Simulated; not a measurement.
Computed with DFT PBE, scalar-relativistic, plane waves, PAW.

Settings: cutoff 420 eV, Γ-centred mesh 12×12×12 on the computed 3-atom cell, Gaussian smearing of 0.10 eV; no spin polarisation.

```xyz
3
Lattice="1.9599 1.1149 5.5242 -1.9599 1.1149 5.5242 0.0000 -2.3361 5.5475" Properties=species:S:1:pos:R:3 pbc="T T T"
Ca   -0.0608    0.0000    0.0000
Ge    0.0304   -0.0808   13.3052
Ge    0.0304   -0.0254    3.2907
```

Is this geometry at equilibrium? Which atom feels the largest force?

It isn't. Atom 3 (Ge) feels (-0.08, 0.05, 0.53) eV/Å, 0.534 eV/Å in size, and symmetry-related atoms feel the same size.

Give all forces and the stress.

```json
{"atom": "Ca1", "Fx": "0.151", "Fy": "0.000", "Fz": "0.000"}
{"atom": "Ge2", "Fx": "-0.075", "Fy": "-0.050", "Fz": "-0.527"}
{"atom": "Ge3", "Fx": "-0.075", "Fy": "0.050", "Fz": "0.527"}
```
Stress (GPa, compression positive):
```
 1.92  0.00  0.00
 0.00  0.70  0.52
 0.00  0.52 -3.14
```

The PBE single point behind this (3 atoms in its input) took 3 min of wall time on one thread (processor not recorded). The command was `dft run input.yaml --threads 1 --pin off --max-ram 1331MiB --backend cpu --events-out ev --progress --plain --runs-dir out`. The program was a development build.
